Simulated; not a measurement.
# CaP2Rh2: varying the input

Aim: change settings of a sound input for CaP2Rh2 at random, sound and unsound, see how each run ends, and step back from each failure until it runs.

Method: DFT PBE, scalar-relativistic, plane waves, PAW for the reference; the trials change it, as their inputs show.

1 further run of the same task is left out (set aside as unsound or not needed).

## 1. The structure to begin with

The structure is tetragonal, space group I4/mmm (No. 139). The conventional cell has a = 4.016 Å, b = 4.016 Å, c = 9.667 Å, α = 90.00°, β = 90.00°, γ = 90.00°. Ca (site symmetry 4/mmm) has 8 P at 3.05 Å and 8 Rh at 3.14 Å as nearest neighbours. P (site symmetry 4mm) is surrounded by 1 P at 2.23 Å and 4 Rh at 2.39 Å and 4 Ca at 3.05 Å. Rh (site symmetry -4m2) has 4 P at 2.39 Å as nearest neighbours.

Coordinates:

```
CELL_PARAMETERS angstrom
-2.00778 2.00778 4.83372
2.00778 -2.00778 4.83372
2.00778 2.00778 -4.83372
ATOMIC_POSITIONS crystal
Ca 0.00000 0.00000 0.00000
P 0.61553 0.61553 0.00000
P 0.38447 0.38447 0.00000
Rh 0.75000 0.25000 0.50000
Rh 0.25000 0.75000 0.50000
```

The structure comes from the Materials Project (structure only); it is used as listed.

## 2. The reference input

The input, input.yaml:

```yaml
crystal:
  lattice:
    - [-2.007776695, 2.007776695, 4.8337190747]
    - [2.007776695, -2.007776695, 4.8337190747]
    - [2.007776695, 2.007776695, -4.8337190747]
  atoms:
    - { symbol: Ca, position: [0.0, 0.0, 0.0] }
    - { symbol: P, position: [0.61553446, 0.61553446, 0.0] }
    - { symbol: P, position: [0.38446554, 0.38446554, 0.0] }
    - { symbol: Rh, position: [0.75, 0.25, 0.5] }
    - { symbol: Rh, position: [0.25, 0.75, 0.5] }
basis:
  ecutwfc: 420
kpoints:
  mp_grid: { grid: [6, 6, 6] }
hamiltonian:
  xc: pbe
scf:
  occupations: { method: gaussian, width: 0.1 }
output:
  forces: true
  stress: true
  eigenvalues: true
```

It was run beforehand and gave: -3227.7740 eV/atom at zero smearing, pressure 2.51 GPa, largest force 0.025 eV/Å, no gap on the mesh, in 7 SCF cycles and 15 s.

These settings were drawn at random to show what each does; none of the numbers is a converged property of the crystal. Energies are extrapolated to zero smearing. Many trials also carry a cap on SCF cycles, which stays when other changes are undone.

## 3. Trial 1

input.yaml: that of step 2 with these lines changed.

```diff
@@ -16,5 +16,6 @@
 hamiltonian:
-  xc: pbe
+  xc: pbesol
 scf:
   occupations: { method: gaussian, width: 0.1 }
+  max_iter: 40
 output:
```

Command:

```sh
$ dft run input.yaml --threads 1 --pin off --max-ram 1331MiB --backend cpu --events-out ev --progress --plain --runs-dir out
```

The program printed, cut to the lines that bear on the results:

```text
Warning: RAYON_NUM_THREADS=1 ignored (pool sized by the plan → 1); use --threads N
[...]
Pseudopotentials: kind: paw
Pseudopotential: Ca, paw, valence charge 10, recommended cutoff 420 eV (normal), Ca.paw
Pseudopotential: P, paw, valence charge 5, recommended cutoff 420 eV (normal), P.paw
Pseudopotential: Rh, paw, valence charge 17, recommended cutoff 420 eV (normal), Rh.paw
Functional definition: PBEsol
[...]
Crystal: 5 atoms, lattice volume = 77.942 Å³
Basis set: ecut = 420 eV, 1509 PW (Γ), exchange–correlation on 80×80×80 points (8 copies of the dense FFT grid, shifted against one another)
Bands: 33, of which v1, the nominal top of the filled ones, is band 27 counted from 1 (26 counted from 0)
Symmetry: 16 space group operations
Space group: I4/mmm (ITA 139), of the structure as read, at distance tolerance 4.3e-5 Å
k-points: 30 of 216
[...]
SCF iter   1: F=—  HF=-15956.516247 eV  |F-HF|=—  |Δ(HF+E_count)|=         —  Δρ=6.60e-3  dr2=2.87e-2  ethr=1.77e-3  ⟨swp⟩=7.5  Hψ=4585  notcnv=0
[...]
SCF iter   7: F=-15956.508367 eV  HF=-15956.508367 eV  |F-HF|=1.23e-8  |Δ(HF+E_count)|=   2.45e-7  Δρ=5.47e-6  dr2=2.99e-8  ethr=1.85e-10  ⟨swp⟩=7.6  Hψ=4867  notcnv=0
[...]
SCF converged after 7 iterations
Free energy (F): -15956.508367 eV
[...]
E sigma→0 (E₀):  -15956.497812 eV
Entropy (-TS):   -0.021109 eV (-4.222 meV/atom)
Fermi energy:    15.094965 eV
[...]
--- Forces (eV/Å), atoms counted from 1 ---
  atom   1  Ca    -0.00000000     0.00000000     0.00000000
  atom   2  P      0.00000000    -0.00000000     0.22841457
  atom   3  P      0.00000000    -0.00000000    -0.22841457
  atom   4  Rh     0.00000000    -0.00000000     0.00000000
  atom   5  Rh     0.00000000     0.00000000     0.00000000
[...]
--- Stress (GPa, compression-positive) ---
       -3.402844       0.000000       0.000000
        0.000000      -3.402844       0.000000
        0.000000      -0.000000      -2.787961
  P = ⅓ Tr σ = -3.1979 GPa (-31.979 kbar)
--- Band table (eV; the first three rows and the last of 30) ---
[...]
```

Run time: 17 s. Hardware: 1 thread of an x86-64 CPU, shared host; peak memory 0.41 GiB.

The run converges in 7 SCF iterations on 30 irreducible k-points: pressure -3.20 GPa, largest force 0.228 eV/Å, no gap on the mesh.

## 4. Trial 2

The input, input.yaml:

```yaml
crystal:
  lattice:
    - [-2.1035266685, 2.1035266685, 5.0642369775]
    - [2.1035266685, -2.1035266685, 5.0642369775]
    - [2.1035266685, 2.1035266685, -5.0642369775]
  atoms:
    - { symbol: Ca, position: [0.0, 0.0, 0.0] }
    - { symbol: P, position: [0.61553446, 0.61553446, 0.0] }
    - { symbol: P, position: [0.38446554, 0.38446554, 0.0] }
    - { symbol: Rh, position: [0.75, 0.25, 0.5] }
    - { symbol: Rh, position: [0.25, 0.75, 0.5] }
basis: {}
kpoints:
  mp_grid: { grid: [2, 2, 2] }
hamiltonian:
  xc: pbe
scf:
  occupations: { method: fixed }
  mixing: { beta: 0.047, ndim: 6, preconditioner: local_kerker }
  max_iter: 93
output:
  forces: true
  stress: true
  eigenvalues: true
```

Command:

```sh
$ dft run input.yaml --threads 1 --pin off --max-ram 1331MiB --backend cpu --events-out ev --progress --plain --runs-dir out
```

The program printed, cut to the lines that bear on the results:

```text
Warning: RAYON_NUM_THREADS=1 ignored (pool sized by the plan → 1); use --threads N
[...]
Pseudopotentials: kind: paw
Pseudopotential: Ca, paw, valence charge 10, recommended cutoff 420 eV (normal), Ca.paw
Pseudopotential: P, paw, valence charge 5, recommended cutoff 420 eV (normal), P.paw
Pseudopotential: Rh, paw, valence charge 17, recommended cutoff 420 eV (normal), Rh.paw
Functional definition: PBE
[...]
Crystal: 5 atoms, lattice volume = 89.633 Å³
Basis set: ecut = 420 eV, 1709 PW (Γ), exchange–correlation on 80×80×80 points (8 copies of the dense FFT grid, shifted against one another)
Bands: 33, of which v1, the nominal top of the filled ones, is band 27 counted from 1 (26 counted from 0)
Symmetry: 16 space group operations
Space group: I4/mmm (ITA 139), of the structure as read, at distance tolerance 4.5e-5 Å
k-points: 4 of 8
[...]
SCF iter   1: F=—  HF=-16138.488439 eV  |F-HF|=—  |Δ(HF+E_count)|=         —  Δρ=1.37e-2  dr2=6.15e-2  ethr=1.77e-3  ⟨swp⟩=5.0  Hψ=480  notcnv=0  defer=15
[...]
SCF iter   8: F=-16138.473212 eV  HF=-16138.473212 eV  |F-HF|=8.11e-10  |Δ(HF+E_count)|=   4.80e-9  Δρ=2.66e-6  dr2=2.90e-9  ethr=1.85e-10  ⟨swp⟩=17.2  Hψ=686  notcnv=0
[...]
SCF converged after 8 iterations
Free energy (F): -16138.473212 eV
[...]
E sigma→0 (E₀):  -16138.473212 eV
Fermi energy:    12.752868 eV
[...]
--- Forces (eV/Å), atoms counted from 1 ---
  atom   1  Ca    -0.00000000    -0.00000000    -0.00000000
  atom   2  P      0.00000000    -0.00000000     0.78480727
  atom   3  P      0.00000000    -0.00000000    -0.78480727
  atom   4  Rh     0.00000000    -0.00000000     0.00000000
  atom   5  Rh     0.00000000     0.00000000     0.00000000
[...]
--- Stress (GPa, compression-positive) ---
      -14.729141       0.000000       0.000000
        0.000000     -14.729141       0.000000
        0.000000       0.000000     -16.040439
  P = ⅓ Tr σ = -15.1662 GPa (-151.662 kbar)
--- Band table (eV) ---
[...]
```

Run time: 6.3 s. Hardware: 1 thread of an x86-64 CPU, shared host; peak memory 0.35 GiB.

The run converges in 8 SCF iterations on 4 irreducible k-points: energy 79.4 meV per atom above the reference, pressure -15.17 GPa, largest force 0.785 eV/Å, no gap on the mesh. It warns that bands overlap at the filling.

## 5. Trial 3

The input, input.yaml:

```yaml
crystal:
  lattice:
    - [-2.007776695, 2.007776695, 4.8337190747]
    - [2.007776695, -2.007776695, 4.8337190747]
    - [2.007776695, 2.007776695, -4.8337190747]
  atoms:
    - { symbol: Ca, position: [0.0, 0.0, 0.0] }
    - { symbol: P, position: [0.61553446, 0.61553446, 0.0] }
    - { symbol: P, position: [0.38446554, 0.38446554, 0.0] }
    - { symbol: Rh, position: [0.75, 0.25, 0.5], spin: 1.0 }
    - { symbol: Rh, position: [0.25, 0.75, 0.5], spin: 1.0 }
basis:
  ecutwfc: 420
kpoints:
  mp_grid: { grid: [2, 2, 2] }
hamiltonian:
  xc: pbe
scf:
  occupations: { method: gaussian, width: 0.1 }
  lower_state_search: "off"
output:
  forces: true
  stress: true
  eigenvalues: true
  populations: true
magnetization:
  spin_polarized: true
```

Command:

```sh
$ dft run input.yaml --threads 1 --pin off --max-ram 1331MiB --backend cpu --events-out ev --progress --plain --runs-dir out
```

The program printed, cut to the lines that bear on the results:

```text
Warning: RAYON_NUM_THREADS=1 ignored (pool sized by the plan → 1); use --threads N
[...]
Pseudopotentials: kind: paw
Pseudopotential: Ca, paw, valence charge 10, recommended cutoff 420 eV (normal), Ca.paw
Pseudopotential: P, paw, valence charge 5, recommended cutoff 420 eV (normal), P.paw
Pseudopotential: Rh, paw, valence charge 17, recommended cutoff 420 eV (normal), Rh.paw
Functional definition: PBE
[...]
Crystal: 5 atoms, lattice volume = 77.942 Å³
Basis set: ecut = 420 eV, 1509 PW (Γ), exchange–correlation on 80×80×80 points (8 copies of the dense FFT grid, shifted against one another)
Bands: 34, of which v1, the nominal top of the filled ones, is band 27 counted from 1 (26 counted from 0)
Symmetry: 16 space group operations
Space group: I4/mmm (ITA 139), of the structure as read, at distance tolerance 4.3e-5 Å
[...]
Free energy (F): -16139.143534 eV
[...]
E sigma→0 (E₀):  -16139.142397 eV
Entropy (-TS):   -0.002275 eV (-0.455 meV/atom)
Fermi energy:    15.242542 eV
[...]
--- Forces (eV/Å), atoms counted from 1 ---
  atom   1  Ca     0.00000000     0.00000000    -0.00000000
  atom   2  P      0.00000000     0.00000000    -0.03225824
  atom   3  P      0.00000000     0.00000000     0.03225824
  atom   4  Rh     0.00000000     0.00000000     0.00000000
  atom   5  Rh     0.00000000    -0.00000000     0.00000000
[...]
--- Stress (GPa, compression-positive) ---
        0.487407       0.000000       0.000000
        0.000000       0.487407       0.000000
        0.000000       0.000000      -0.208705
  P = ⅓ Tr σ = 0.2554 GPa (2.554 kbar)
--- Band table (eV; the first three rows and the last of 8) ---
[...]
--- Löwdin populations: 5 sites ---
  site symbol       q [e]    m [muB]
     0     Ca      8.4554    -0.0023
     1      P      5.2836     0.0122
     2      P      5.2836     0.0122
     3     Rh     17.0483     0.2411
     4     Rh     17.0483     0.2411
  spilling = 0.016309 (of n_electrons = 54.000000)
```

It took 10 s on 1 thread of an x86-64 CPU, shared host; peak memory 0.37 GiB.

The run converges in 14 SCF iterations on 4 irreducible k-points: energy 54.5 meV per atom below the reference, pressure 0.26 GPa, largest force 0.032 eV/Å, no gap on the mesh, cell moment 0.49 μB.

(Part 1 of 2 ends here.)
